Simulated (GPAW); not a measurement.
Crystal: CO2.

```
CELL_PARAMETERS angstrom
-1.97473 1.97473 3.01406
1.97473 -1.97473 3.01406
1.97473 1.97473 -3.01406
ATOMIC_POSITIONS crystal
O 0.87500 0.95980 0.58480
O 0.37500 0.29020 0.41520
O 0.04020 0.62500 0.91520
O 0.70980 0.12500 0.08480
C 0.00000 0.00000 0.00000
C 0.75000 0.25000 0.50000
```

The cell comes from a database or a generator and needn't be the stable form of this composition.

```yaml
Program: GPAW 26.7.0
Task: relaxation of cell and atoms
Functional: r2SCAN
Dispersion: D3(BJ)
Potentials_or_basis: GPAW PAW data sets (gpaw-data 1.2.1)
Cutoff: 800 eV
Basis: pw
k_mesh: 6 × 6 × 6
Occupations: fermi-dirac, width 0.05 eV
Spin: no spin polarisation
```

At the start: pressure -8.5 GPa; volume 7.84 Å³/atom.

Question: How do energy, volume and symmetry change on relaxing?

Answer: Over 13 steps the energy falls by 7.0 meV/atom and the volume is 7.51 Å³/atom (-4.2 %); space group I-42d (No. 122, to 0.05 Å).

The path:
```
step  energy change (eV)  largest force (eV/Å)  pressure (GPa)  volume (Å³)
   1              0.0000                0.2160           -8.50        47.01
   2             -0.0084                0.1026           -7.17        46.87
   3             -0.0218                0.2203           -2.86        46.36
   4             -0.0255                0.2471           -2.01        46.17
   5             -0.0391                0.1925            0.94        45.22
   6             -0.0414                0.0681            0.67        45.03
   7             -0.0418                0.0052            0.07        45.05
   8             -0.0419                0.0008           -0.03        45.06
   9             -0.0419                0.0013           -0.09        45.07
  10             -0.0420                0.0051           -0.18        45.08
  11             -0.0420                0.0081           -0.25        45.09
  12             -0.0420                0.0085           -0.23        45.07
  13             -0.0420                0.0045           -0.11        45.04
```

Final structure:
```
O C
1.0
    -1.94809    1.94809    2.96703
     1.94809   -1.94809    2.96703
     1.94809    1.94809   -2.96703
O C
4 2
Direct
  0.87498 0.95576 0.58076
  0.37500 0.29422 0.41924
  0.04424 0.62500 0.91922
  0.70578 0.12502 0.08078
  0.00000 0.00000 0.00000
  0.75000 0.25000 0.50000
```

Caveat: the k mesh is coarse; the real-space grid changes only in steps as the cell moves; the PAW data sets were made with another functional, which shifts forces and pressure a little.

The r2SCAN+D3(BJ) cell relaxation behind this (6 atoms in its input) took 37 min on one thread of AMD EPYC 7B13 (Zen 3). The host was shared, so the time is rough.
